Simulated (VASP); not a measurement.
# Cu2O (Pn-3m) in VASP: single point with HSE06

Aim: the single point of Cu2O with HSE06.

All numbers are computed with VASP 6.6.1; they aren't measurements. Logs are shortened: lines on timing, memory, paths and dates and some standing lists are left out, and cuts for length are marked.

### Step 1. The cell of the first run

The structure is cubic, space group Pn-3m (No. 224). Conventional cell: a = 4.269 Å, b = 4.269 Å, c = 4.269 Å, α = 90.00°, β = 90.00°, γ = 90.00°. Within 2.5 Å of Cu (site symmetry -3m) lie 2 O at 1.85 Å. Within 2.5 Å of O (site symmetry -43m) lie 4 Cu at 1.85 Å.

### Step 2. Single point, HSE06

Input file POSCAR:

```
Cu2O
1.0
    4.2685000000      0.0000000000      0.0000000000
    0.0000000000      4.2685000000      0.0000000000
    0.0000000000      0.0000000000      4.2685000000
Cu O
4 2
Direct
    0.2500000000      0.2500000000      0.2500000000
    0.2500000000      0.7500000000      0.7500000000
    0.7500000000      0.7500000000      0.2500000000
    0.7500000000      0.2500000000      0.7500000000
    0.0000000000      0.0000000000      0.0000000000
    0.5000000000      0.5000000000      0.5000000000
```

Input file INCAR.step1:

```
SYSTEM = Cu2O
  PREC = Accurate
  ENCUT = 520
  EDIFF = 1E-5
  ISMEAR = -1
  SIGMA = 0.02
  LREAL = .False.
  LASPH = .True.
  NELM = 60
  ALGO = Normal
  ISIF = 2
  LWAVE = .True.
  LCHARG = .False.
  GGA = PE
  NBANDS = 37
  KPAR = 2
```

Input file INCAR.step2:

```
SYSTEM = Cu2O
  PREC = Accurate
  ENCUT = 520
  EDIFF = 1E-7
  ISMEAR = -1
  SIGMA = 0.02
  LREAL = .False.
  LASPH = .True.
  NELM = 60
  ALGO = Normal
  ISIF = 2
  LWAVE = .False.
  LCHARG = .False.
  GGA = PE
  LHFCALC = .True.
  HFSCREEN = 0.2079
  PRECFOCK = Fast
  ISTART = 1
  NBANDS = 37
  KPAR = 2
```

Input file KPOINTS:

```
regular mesh
0
Gamma
  4 4 4
  0 0 0
```

Potentials or basis: VASP PAW PBE potentials, release 64 (Cu, O).

Launch:

```console
cat potpaw_PBE.64/Cu/POTCAR potpaw_PBE.64/O/POTCAR > POTCAR
cp INCAR.step1 INCAR
mpirun -np 2 vasp_std > vasp.out
cp INCAR.step2 INCAR
mpirun -np 2 vasp_std > vasp.out
```

OUTCAR:

```text
SYSTEM = Cu2O
   PREC = Accurate
   ENCUT = 520
   EDIFF = 1E-7
   ISMEAR = -1
   LREAL = .False.
   LASPH = .True.
   NELM = 60
   ISIF = 2
   GGA = PE
   LHFCALC = .True.
   HFSCREEN = 0.2079
   PRECFOCK = Fast
   ISTART = 1

 ion  position               nearest neighbor table
   1  0.250  0.250  0.250-   5 1.85   6 1.85
   2  0.250  0.750  0.750-   5 1.85   6 1.85
   3  0.750  0.750  0.250-   5 1.85   6 1.85
   4  0.750  0.250  0.750-   5 1.85   6 1.85
   5  0.000  0.000  0.000-   1 1.85   2 1.85   3 1.85   4 1.85
   6  0.500  0.500  0.500-   1 1.85   2 1.85   3 1.85   4 1.85

  LATTYP: Found a simple cubic cell.
 ALAT       =     4.2685000000

  Lattice vectors:

 A1 = (   4.2685000000,   0.0000000000,   0.0000000000)
 A2 = (   0.0000000000,   4.2685000000,   0.0000000000)
 A3 = (   0.0000000000,   0.0000000000,   4.2685000000)

Analysis of symmetry for initial positions (statically):
=====================================================================
 Subroutine PRICEL returns:
 Original cell was already a primitive cell.

 Routine SETGRP: Setting up the symmetry group for a
 simple cubic supercell.

 Subroutine GETGRP returns: Found 48 space group operations
 (whereof 24 operations were pure point group operations)
 out of a pool of 48 trial point group operations.

The static configuration has the point symmetry T_d .
 The point group associated with its full space group is O_h .

Analysis of symmetry for dynamics (positions and initial velocities):
=====================================================================
 Subroutine PRICEL returns:
 Original cell was already a primitive cell.

 Routine SETGRP: Setting up the symmetry group for a
 simple cubic supercell.

 Subroutine GETGRP returns: Found 48 space group operations
 (whereof 24 operations were pure point group operations)
 out of a pool of 48 trial point group operations.

The dynamic configuration has the point symmetry T_d .
 The point group associated with its full space group is O_h .

 Subroutine INISYM returns: Found 48 space group operations
 (whereof 24 operations are pure point group operations),
 and found     1 'primitive' translations

----------------------------------------------------------------------------------------

                                     Primitive cell

  volume of cell :      77.7725

  direct lattice vectors                    reciprocal lattice vectors
     4.268500000  0.000000000  0.000000000     0.234274335  0.000000000  0.000000000
     0.000000000  4.268500000  0.000000000     0.000000000  0.234274335  0.000000000
     0.000000000  0.000000000  4.268500000     0.000000000  0.000000000  0.234274335

  length of vectors
     4.268500000  4.268500000  4.268500000     0.234274335  0.234274335  0.234274335

  position of ions in fractional coordinates (direct lattice)
     0.250000000  0.250000000  0.250000000
     0.250000000  0.750000000  0.750000000
     0.750000000  0.750000000  0.250000000
     0.750000000  0.250000000  0.750000000
     0.000000000  0.000000000  0.000000000
     0.500000000  0.500000000  0.500000000

  ion indices of the primitive-cell ions
   primitive index   ion index
                 1           1
                 2           2
                 3           3
                 4           4
                 5           5
                 6           6

----------------------------------------------------------------------------------------

 KPOINTS: regular mesh

Automatic generation of k-mesh.
 Grid dimensions read from file:
 generate k-points for:    4    4    4

 Generating k-lattice:

  Cartesian coordinates                     Fractional coordinates (reciprocal lattice)
     0.058568584  0.000000000  0.000000000     0.250000000  0.000000000  0.000000000
     0.000000000  0.058568584  0.000000000     0.000000000  0.250000000  0.000000000
     0.000000000  0.000000000  0.058568584     0.000000000  0.000000000  0.250000000

  Length of vectors
     0.058568584  0.058568584  0.058568584

  Shift w.r.t. Gamma in fractional coordinates (k-lattice)
     0.000000000  0.000000000  0.000000000

 Subroutine IBZKPT returns following result:
 ===========================================

 Found     10 irreducible k-points:

 Following reciprocal coordinates:
            Coordinates               Weight
  0.000000  0.000000  0.000000      1.000000
  0.250000  0.000000  0.000000      6.000000
  0.500000  0.000000  0.000000      3.000000
  0.250000  0.250000  0.000000     12.000000
  0.500000  0.250000  0.000000     12.000000
  0.500000  0.500000  0.000000      3.000000
  0.250000  0.250000  0.250000      8.000000
  0.500000  0.250000  0.250000     12.000000
  0.500000  0.500000  0.250000      6.000000
  0.500000  0.500000  0.500000      1.000000
   k-points           NKPTS =     10   k-points in BZ     NKDIM =     64   number of bands    NBANDS=     37
   number of dos      NEDOS =    301   number of ions     NIONS =      6
   total plane-waves  NPLWV =  32768
   dimension x,y,z NGX =    32 NGY =   32 NGZ =   32
   dimension x,y,z NGXF=    64 NGYF=   64 NGZF=   64
   ions per type =               4   2
   NGX,Y,Z   is equivalent  to a cutoff of  12.46, 12.46, 12.46 a.u.
   NGXF,Y,Z  is equivalent  to a cutoff of  24.93, 24.93, 24.93 a.u.
 SYSTEM =  Cu2O
   PREC   = accura    normal or accurate (medium, high low for compatibility)
   ISTART =      1    job   : 0-new  1-cont  2-samecut
   ICHARG =      0    charge: 1-file 2-atom 10-const
   ISPIN  =      1    spin polarized calculation?
   LNONCOLLINEAR =      F non collinear calculations
   LSORBIT =      F    spin-orbit coupling
   LASPH  =      T    aspherical Exc in radial PAW
   ENCUT  =  520.0 eV  38.22 Ry    6.18 a.u.   7.94  7.94  7.94*2*pi/ulx,y,z
   NELM   =     60;   NELMIN=  2; NELMDL=  0     # of ELM steps
   EDIFF  = 0.1E-06   stopping-criterion for ELM
   LREAL  =      F    real-space projection
   EDIFFG = 0.1E-05   stopping-criterion for IOM
   NSW    =      0    number of steps for IOM
   IBRION =     -1    ionic relax: 0-MD 1-quasi-New 2-CG
   NFREE  =      0    steps in history (QN), initial steepest desc. (CG)
   ISIF   =      2    stress and relaxation
   ISYM   =      3    0-nonsym 1-usesym 2-fastsym
   POTIM  = 0.5000    time-step for ionic-motion
   TEBEG  =    0.0;   TEEND  =   0.0 temperature during run
   PSTRESS=    0.0 pullay stress
   NELECT =      56.0000    total number of electrons
   NUPDOWN=      -1.0000    fix difference up-down
   EMIN   =  10.00;   EMAX   =-10.00  energy-range for DOS
   EFERMI =   0.00;   METHOD = LEGACY
   ISMEAR =    -1;   SIGMA  =   0.02  broadening in eV -4-tet -1-fermi 0-gaus
   EFERMI_NEDOS =   21; number of points for ismear=-14 and -15
   IALGO  =     38    algorithm
   IMIX   =      1    mixing-type and parameters
     AMIX     =   0.40;   BMIX     =  1.00
     AMIX_MAG =   1.60;   BMIX_MAG =  1.00
  volume/ion in A,a.u.               =      12.96        87.47
  Fermi-wavevector in a.u.,A,eV,Ry     =   1.467334  2.772859 29.294271  2.153068
  Thomas-Fermi vector in A             =   2.582964
   LORBIT       =      0    0 simple, 1 ext, 2 COOP (PROOUT), +10 PAW based schemes
   GGA     = PE    functional components
   LHFCALC =     T    Hartree Fock is set to
   PRECFOCK=fast      Normal, Fast or Accurate (Low or Medium for compatibility)
   ENCUT4O =  -1.0   cutoff for four orbital integrals eV
   NKREDX  =     1    reduce k-point grid by
   NKREDY  =     1    reduce k-point grid by
   NKREDZ  =     1    reduce k-point grid by
   AEXX    =    0.2500 exact exchange contribution
   HFSCREEN=    0.2079 screening length (either q_TF or 0.3 A-1)
   HFSCREENC=   0.2079 screening length for correlation (either q_TF or 0.3 A-1)
   ENCUTFOCK=  -1.0 apply spherical cutoff to Coloumb kernel
   IVDW    =     0    specifies the selected vdW correction
   LEPSILON=     F    determine dielectric tensor
   LRPA    =     F    only Hartree local field effects (RPA)
 non-spin polarized calculation
  energy-cutoff  :      520.00
  volume of cell :       77.77
 maximum number of plane-waves:      2176
 NGX is ok and might be reduce to    32
  NGX = 18; NGY = 18; NGZ = 18

 number of electron      56.0000081 magnetization

 Free energy of the ion-electron system (eV)
  ---------------------------------------------------
  ext. energy  EPLUGINS =         0.00000000
  ---------------------------------------------------
  free energy    TOTEN  =       -31.65177630 eV

  energy without entropy =      -31.65177630  energy(sigma->0) =      -31.65177630

 E-fermi :   4.1427     XC(G=0):  -8.9831

 val. band max:        3.7029689612   @ k =   0.0000   0.0000   0.0000
 cond. band min:       5.7046272215   @ k =   0.0000   0.0000   0.0000
 fundamental gap:      2.0016582603
 Fermi energy:         4.1427449468

 k-point     1 :       0.0000    0.0000    0.0000
  band No.  band energies     occupation
      1     -17.9843      2.00000
      2     -17.2170      2.00000
      3      -3.9315      2.00000
      4      -3.9315      2.00000
      5      -3.9315      2.00000
      6      -1.2813      2.00000
[... 29 lines left out ...]
     36      14.8137      0.00000
     37      14.8137      0.00000

 k-point     2 :       0.2500    0.0000    0.0000
  band No.  band energies     occupation
      1     -17.8703      2.00000
      2     -17.3275      2.00000
      3      -3.7255      2.00000
      4      -3.6815      2.00000
      5      -3.6815      2.00000
      6      -2.1533      2.00000
[... 29 lines left out ...]
     36      13.7564      0.00000
     37      13.7564      0.00000

 k-point     3 :       0.5000    0.0000    0.0000
  band No.  band energies     occupation
      1     -17.5973      2.00000
      2     -17.5973      2.00000
      3      -3.2079      2.00000
      4      -3.2079      2.00000
      5      -3.1105      2.00000
      6      -3.1105      2.00000
[... 29 lines left out ...]
     36      13.2139      0.00000
     37      14.7869      0.00000
[... 201 lines left out ...]
 k-point     9 :       0.5000    0.5000    0.2500
  band No.  band energies     occupation
      1     -17.7401      2.00000
      2     -17.3854      2.00000
      3      -3.8436      2.00000
      4      -3.8436      2.00000
      5      -3.4550      2.00000
      6      -2.3289      2.00000
[... 29 lines left out ...]
     36      14.9715      0.00000
     37      17.1911      0.00000

 k-point    10 :       0.5000    0.5000    0.5000
  band No.  band energies     occupation
      1     -17.8022      2.00000
      2     -17.2985      2.00000
      3      -3.7796      2.00000
      4      -3.7796      2.00000
      5      -3.7796      2.00000
      6      -2.1217      2.00000
[... 29 lines left out ...]
     36      13.6060      0.00000
     37      19.6321      0.00000

------------------------ aborting loop because EDIFF is reached ----------------------------------------

  FORCE on cell =-STRESS in cart. coord.  units (eV):
  Direction    XX          YY          ZZ          XY          YZ          ZX
  --------------------------------------------------------------------------------------
  -------------------------------------------------------------------------------------
  Total        0.9309012      0.9309012      0.9309012     -0.0000000     -0.0000000      0.0000000
  in kB       19.1773375     19.1773375     19.1773375     -0.0000000     -0.0000000      0.0000000
  external PRESSURE =      19.1773375 kB  Pullay stress =       0.0000000 kB

 VOLUME and BASIS-vectors are now :
 -----------------------------------------------------------------------------
  energy-cutoff  :      520.00
  volume of cell :       77.77
      direct lattice vectors                 reciprocal lattice vectors
     4.268500000  0.000000000  0.000000000     0.234274335  0.000000000  0.000000000
     0.000000000  4.268500000  0.000000000     0.000000000  0.234274335  0.000000000
     0.000000000  0.000000000  4.268500000     0.000000000  0.000000000  0.234274335

 POSITION                                       TOTAL-FORCE (eV/Angst)
 -----------------------------------------------------------------------------------
      1.06713      1.06713      1.06713        -0.000000      0.000000     -0.000000
      1.06713      3.20138      3.20138         0.000000      0.000000     -0.000000
      3.20138      3.20138      1.06713         0.000000     -0.000000     -0.000000
      3.20138      1.06713      3.20138         0.000000     -0.000000      0.000000
      0.00000      0.00000      0.00000        -0.000000      0.000000      0.000000
      2.13425      2.13425      2.13425        -0.000000      0.000000      0.000000
 -----------------------------------------------------------------------------------
    total drift:                               -0.000006      0.000001      0.000000

  FREE ENERGIE OF THE ION-ELECTRON SYSTEM (eV)
  ---------------------------------------------------
  free  energy   TOTEN  =       -31.6517762964 eV

  energy  without entropy=      -31.6517762964  energy(sigma->0) =      -31.65177630
```

Wall time 23 min (2 MPI ranks of Intel Xeon Platinum 8375C at 2.90GHz (Ice Lake), shared host); peak memory 0.3 GiB.

Results:

- Free energy: -31.6518 eV
- Pressure: 1.9 GPa
- Band gap on the k mesh: 2.00 eV

Levels at points of the mesh, in eV from the valence-band top:
| k point | band 24 | band 25 | band 26 | band 27 | band 28 | band 29 | band 30 | band 31 | band 32 | band 33 |
| --- | --- | --- | --- | --- | --- | --- | --- | --- | --- | --- |
| (0.00, 0.00, 0.00) | -2.25 | -2.25 | 0.00 | 0.00 | 0.00 | 2.00 | 2.52 | 2.52 | 10.06 | 10.06 |
| (0.50, 0.00, 0.00) | -2.38 | -1.72 | -1.72 | -0.32 | -0.32 | 3.81 | 3.81 | 5.65 | 5.65 | 9.29 |
| (0.50, 0.50, 0.00) | -2.01 | -1.74 | -1.74 | -0.69 | -0.69 | 3.37 | 3.37 | 5.50 | 5.50 | 8.62 |
| (0.50, 0.50, 0.50) | -2.31 | -0.90 | -0.77 | -0.77 | -0.77 | 3.85 | 3.85 | 3.85 | 6.78 | 6.78 |

Caveat: the PAW data sets were made with another functional, which shifts forces and pressure a little.
